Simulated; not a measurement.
**LuCuS2 (P3m1): other levels of theory at one geometry**

One table from this session's results is given with a row withheld; the runs are named, their logs left out.

Method: DFT at several levels, plane waves, PAW.

4 further runs of the same task are left out: 3 that didn't finish, 1 set aside as unsound or not needed.

**Starting point**

The structure is trigonal, space group P3m1 (No. 156). The conventional cell has a = 3.864 Å, b = 3.864 Å, c = 6.099 Å, α = 90.00°, β = 90.00°, γ = 120.00°. Cu (site symmetry 3m) has 4 S at 2.30 to 2.36 Å as nearest neighbours. Lu (site symmetry 3m) is surrounded by 6 S at 2.63 to 2.76 Å. S (site symmetry 3m) is surrounded by 1 Cu at 2.30 Å and 3 Lu at 2.63 Å. S (site symmetry 3m) has 3 Cu at 2.36 Å and 3 Lu at 2.76 Å as nearest neighbours.

Coordinates:

```
CELL_PARAMETERS angstrom
3.86396 0.00000 0.00000
-1.93198 3.34629 0.00000
0.00000 0.00000 6.09924
ATOMIC_POSITIONS crystal
Cu 0.66667 0.33333 0.39572
Lu 0.33333 0.66667 0.00331
S 0.66667 0.33333 0.77342
S 0.00000 0.00000 0.27055
```

An earlier run at PBE left this cell at 19.716 Å³/atom and 0.00 GPa (10×10×6 mesh), gap on the mesh 1.39 eV.

Levels to run: PBE+SOC; r²SCAN; PBEsol; LDA; HSE06. Hardware: 2 threads of Arm Neoverse N1, shared host.

Set-up of the first run:

input.yaml

```yaml
crystal:
  lattice:
    - [3.8639573371, 0.0, 0.0]
    - [-1.9319786685, 3.3462852131, 0.0]
    - [0.0, 0.0, 6.0992353549]
  atoms:
    - { symbol: Cu, position: [0.6666666667, 0.3333333333, 0.3957198875] }
    - { symbol: Lu, position: [0.3333333333, 0.6666666667, 0.0033113781] }
    - { symbol: S, position: [0.6666666667, 0.3333333333, 0.773415794] }
    - { symbol: S, position: [0.0, 0.0, 0.2705529404] }
basis:
  ecutwfc: 420
  ecutrho_ratio: 4
kpoints:
  mp_grid: { grid: [10, 10, 6] }
hamiltonian:
  xc: pbe
scf:
  occupations: { method: gaussian, width: 0.05 }
output:
  forces: true
  stress: true
  eigenvalues: true
  populations: true
  hubbard: { sites: [{ species: Lu, l: f }] }
  dos: { projected: true, de: 0.02 }
  write_density: true
  write_potential: true
  elf: true
  volumetric_format: npy
magnetization:
  noncollinear: true
  spin_orbit: true
```

On the command line:

```sh
> dft run input.yaml --threads 2 --pin off --max-ram 2662MiB --backend cpu --events-out ev --progress --plain --runs-dir out
```

Among the steps run: PBE+SOC; r²SCAN; PBEsol; LDA; HSE06.

One of the session's tables, all rows but one given; the rest of the session is left out.

| level | gap on the mesh (eV) | pressure (GPa) |
| --- | --- | --- |
| PBE | 1.39 | 0.0 |
| LDA | 1.29 | -6.9 |
| PBEsol | ? | ? |
| PBE+SOC | 1.38 | -0.1 |
| r²SCAN | 1.66 | -1.5 |
| HSE06 | 2.46 | 0.3 |

Estimate the missing values for PBEsol.

The run gave: gap on the mesh (eV): 1.32; pressure (GPa): -4.1. In the column «gap on the mesh (eV)» it lies between LDA (1.29) and PBE+SOC (1.38).

The pressure runs from -6.9 GPa (LDA) to 0.3 GPa (HSE06); a negative pressure means that level wants a smaller cell, a positive one a larger cell. The gap is widest with HSE06 (2.46 eV) and narrowest with LDA (1.29 eV). Total energies of different levels have different zeros and can't be compared.

Limits of these values: Warnings in the runs' records: stress exchange threshold loose, stress scf threshold loose.

Wall times with 4 atoms in the input: LDA single point, 25 s; PBEsol single point, 26 s; r2SCAN single point, 58 s; PBE single point, 2.3 min; HSE06 single point, 2.7 min; PBE single point with spin-orbit coupling, 3.6 min. They ran on 2 threads of Arm Neoverse N1. This isn't a like-for-like benchmark. The machines were shared, so the times are rough. The program was a development build.
